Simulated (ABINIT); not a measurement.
Runs of ABINIT 10.8.3 (patched build) on Na3Cl. The structure is tetragonal, space group P4/mmm (No. 123). The conventional cell has a = 3.486 Å, b = 3.486 Å, c = 9.487 Å, α = 90.00°, β = 90.00°, γ = 90.00°. Cl (site symmetry 4/mmm) has 8 Na at 2.97 Å as nearest neighbours. Na (site symmetry 4mm) is surrounded by 4 Cl at 2.97 Å and 1 Na at 3.31 Å. Na (site symmetry 4/mmm) has 12 Na at 3.49 to 3.95 Å as nearest neighbours. The cell comes from a database or a generator and needn't be the stable form of this composition.

```tsv
task	level	potentials or basis	cell	cutoff (eV)	cell freedom (optcell)	optimiser (ionmov)	cutoff smearing ecutsm (Ha)	force stop (Ha/bohr)	fine-grid cutoff	gap on the mesh (eV)	pressure (GPa)	largest force (eV/Å)
relaxation of cell and atoms	PBEsol	JTH PAW PBE v2.0	relaxed	1088	2	2	0.5	2e-05	1687.11 eV	none	0.0	-
single point	LDA	PseudoDojo NC SR LDA v0.4.1 standard	as given	1088	-	-	-	-	-	none	(a)	0.01
positron lifetime	LDA	JTH PAW LDA v2.0	as given	816	-	-	-	-	1414.99 eV	none	-1.3	-
positron lifetime	PBEsol	JTH PAW PBE v2.0	cell relaxed at zero pressure by an earlier run	1088	-	-	0.5	-	1687.11 eV	none	0.0	0.01
```

Alike in all rows: no spin polarisation; k mesh 6 × 6 × 2; smearing fermi-dirac 0.05 eV.

**Question.** Estimate the missing entries.

**Answer.** (a) -1.0.

Caveats: the PAW data sets were made with another functional, which shifts forces and pressure a little (some runs); the PAW basis is incomplete for the positron (some runs).

A gap of «none» marks a metal or a gap under the smearing width.

Cost: 4 timed runs behind this (inputs of 4 atoms) took 79 s to 23 min of wall time each, on one thread of Arm Neoverse V1 or Intel Xeon 6975P-C (Granite Rapids). Of these: LDA single point, 2.3 min; PBEsol cell relaxation, 23 min. Launch command: `abinit run.abi > log 2>&1`. The times give a sense of scale, and aren't a controlled comparison. The hosts were shared with other jobs.
